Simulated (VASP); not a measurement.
Zr:

```
Zr
1.0
    -1.81000    1.81000    1.81000
     1.81000   -1.81000    1.81000
     1.81000    1.81000   -1.81000
Zr
1
Direct
  0.00000 0.00000 0.00000
```

This isn't the form of Zr at room conditions, which is hcp.

- Program: VASP 6.6.1
- Task: relaxation of cell and atoms
- Functional: PBE
- Potentials or basis: VASP PAW PBE potentials, release 64 (Zr_sv_GW)
- Cutoff: 680 eV
- k mesh: 10 × 10 × 10
- Occupations: fermi-dirac, width 0.05 eV
- Spin: no spin polarisation

At the start: pressure -3.4 GPa; volume 23.72 Å³/atom.

How do energy, volume and symmetry change on relaxing?

Over 3 steps the energy falls by 10.9 meV/atom and the volume is 22.73 Å³/atom (-4.2 %); space group Im-3m (No. 229, to 0.05 Å).

The path:
| step | energy change (eV) | largest force (eV/Å) | pressure (GPa) | volume (Å³) |
| --- | --- | --- | --- | --- |
| 1 | 0.0000 | 0.0000 | -3.39 | 23.72 |
| 2 | -0.0049 | 0.0000 | 2.84 | 22.04 |
| 3 | -0.0109 | 0.0000 | -0.02 | 22.73 |

Final structure:
```
Zr
1.0
    -1.78450    1.78450    1.78450
     1.78450   -1.78450    1.78450
     1.78450    1.78450   -1.78450
Zr
1
Cartesian
  0.0000 0.0000 0.0000
```

Timing: the PBE cell relaxation behind this took 19 s of wall time on one MPI rank of Intel Xeon 6975P-C (Granite Rapids). The command was `mpirun -np 1 vasp_std > vasp.out`. The host was shared with other jobs.
